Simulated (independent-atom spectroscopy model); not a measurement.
# Ag₃BO₃: microprobe k-ratios

Material: Ag₃BO₃, density 6.675 g/cm³ (from a cell in the Crystallography Open Database). k-ratios are calculated against notional pure-element standards by Monte Carlo with 8000 tracks; absorption is included, secondary fluorescence is not, and H to Be give no line. Absorption of lines under 1 keV comes from tables that are poor there, so their k-ratios are uncertain by tens of per cent; lines near an edge of the matrix are ill-defined too.

Beam 15 keV at normal incidence, take-off angle 40°.

| line | mass share (%) | k-ratio | k / mass fraction | escaping fraction | mean depth (nm) |
| --- | --- | --- | --- | --- | --- |
| Ag Lα | 84.6 | 0.796 | 0.94 | 0.89 | 240 |
| B Kα | 2.8 | 0.0311 | 1.10 | 0.24 | 290 |
| O Kα | 12.6 | 0.0277 | 0.22 | 0.12 | 280 |

Run: 0.58 s of CPU time on 1 thread of Intel(R) Xeon(R) Processor @ 2.60GHz (shared host), peak memory 0.87 GiB. The time includes the standards where they had not yet been cached.
